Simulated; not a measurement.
# Deforming BiPd

```
CELL_PARAMETERS angstrom
4.23000 0.00000 0.00000
-2.11500 3.66329 0.00000
0.00000 0.00000 5.69000
ATOMIC_POSITIONS crystal
Bi 0.33333 0.66667 0.25000
Bi 0.66667 0.33333 0.75000
Pd 0.00000 0.00000 0.00000
Pd 0.00000 0.00000 0.50000
```

Atom numbers follow the list: Bi1, Bi2, Pd3, Pd4.

The cell is COD entry 9004224, as deposited and not checked against the literature; nothing was relaxed.

Spin polarisation is left out, and whether a magnetic state lies lower isn't shown here.

No spin–orbit coupling, which matters for the heavy atoms here.

All numbers below come from DFT, PBEsol, all-electron LAPW, scalar-relativistic.

Numerical set-up: a Γ-centred 9×9×6 k mesh, Fermi–Dirac smearing of 0.03 eV, basis error target 0.5 meV/atom, no spin polarisation.

The unchanged cell is at 0.20 GPa.

In a metal, stresses and small energies carry noise from the k mesh.

x, y and z are the Cartesian axes of the cell as listed; fractional coordinates follow a strain, and an engineering shear is twice the off-diagonal strain component.

With this change (equal xy, yz and zx engineering shear strains of -2 %), what becomes of the energy and stress and forces?

Energy change +3 meV/atom; stress change (xx, yy, zz, yz, xz, xy) 0.16, 0.10, 0.02, 0.89, 0.90, 0.72 GPa, compression positive; change of the force on Bi1 (-0.130, -0.005, -0.010) eV/Å.

With this change (equal xy, yz and zx engineering shear strains of -1 %), what becomes of the energy and stress and forces?

Energy change under 1 meV/atom; stress change (xx, yy, zz, yz, xz, xy) 0.04, 0.02, 0.00, 0.43, 0.43, 0.33 GPa, compression positive; change of the force on Bi1 (-0.064, -0.001, -0.002) eV/Å.

With this change (equal xy, yz and zx engineering shear strains of +1 %), what becomes of the energy and stress and forces?

Energy change under 1 meV/atom; stress change (xx, yy, zz, yz, xz, xy) 0.03, 0.02, 0.00, -0.40, -0.40, -0.30 GPa, compression positive; change of the force on Bi1 (0.062, -0.001, -0.002) eV/Å.

With this change (equal xy, yz and zx engineering shear strains of +2 %), what becomes of the energy and stress and forces?

Energy change +3 meV/atom; stress change (xx, yy, zz, yz, xz, xy) 0.14, 0.10, 0.01, -0.78, -0.79, -0.61 GPa, compression positive; change of the force on Bi1 (0.120, -0.005, -0.009) eV/Å.

Timing: 5 timed runs behind this (inputs of 4 atoms) took 3.7 to 4 min of wall time each (median 3.7 min), on one thread of Arm Neoverse V2 or Intel Xeon 6975P-C (Granite Rapids). Launch command: `dft run input.yaml --threads 1 --pin off --max-ram 4096MiB --backend cpu --events-out ev --progress --plain --runs-dir out`. The hosts were shared, so the times are rough. The program was a development build.
